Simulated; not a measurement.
# Calculated electric field gradients for Sc2ZnS4

The cell is a Materials Project structure (computed, not necessarily an observed phase), atoms as given.

Space group Fd-3m:1 (No. 227); a = 10.5004 Å.

| site | Wyckoff | site symmetry | x | y | z |
| --- | --- | --- | --- | --- | --- |
| Sc | 16c | .-3m | 0.6250 | 0.3750 | 0.8750 |
| Zn | 8b | -43m | 0.2500 | 0.2500 | 0.7500 |
| S | 32e | .3m | 0.3794 | 0.6206 | 0.1206 |

One atom of each set is listed; the run and its k-mesh use a cell of 14 atoms with edges of 7.42, 7.42, 7.42 Å.

Level of theory: DFT, PBE, plane waves and PAW, scalar-relativistic, 420 eV cutoff, Γ-centred 5×5×5 k-points, Fermi–Dirac smearing 0.02 eV.

Conventions: |V_zz| ≥ |V_yy| ≥ |V_xx|, η = (V_xx − V_yy)/V_zz, C_Q = eQV_zz/h. ν_Q = 3|C_Q|/[2I(2I − 1)].

⁴⁵Sc: I = 7/2, Q = -220.0 mb; ⁶⁷Zn: I = 5/2, Q = 122.0 mb; 33S: I = 3/2, Q = -69.40 mb. Nuclear quadrupole moments: year-2017 set (Pyykkö).

| site | atoms | first shell | C_Q (MHz) | η | ν_Q (MHz) |
| --- | --- | --- | --- | --- | --- |
| Sc | 4 | 6 S at 2.58 Å | -4.01 | 0.00 | 0.286 |
| Zn | 2 | 4 S at 2.35 Å | 0 | – | 0 |
| S | 8 | 1 Zn at 2.35 Å, 3 Sc at 2.58 Å | -9.87 | 0.00 | 4.93 |

An axis of threefold or higher order runs through Sc and S, so V_zz lies along it and η is zero. Zn sits on a cubic site, where every gradient vanishes.

With a gap of 0.5 eV on this mesh, small gradients can still move by 0.1 × 10²¹ V/m² or more as the k-mesh gets denser.

The run took 11 s of wall time (11 s of CPU time) and 0.69 GiB at its peak, on 1 thread of Intel Xeon 6975P-C (Granite Rapids) (x86_64; 48 cores open to the job, memory cap 2.5 GiB, no GPU), a shared host with a load of 0.3 a core.
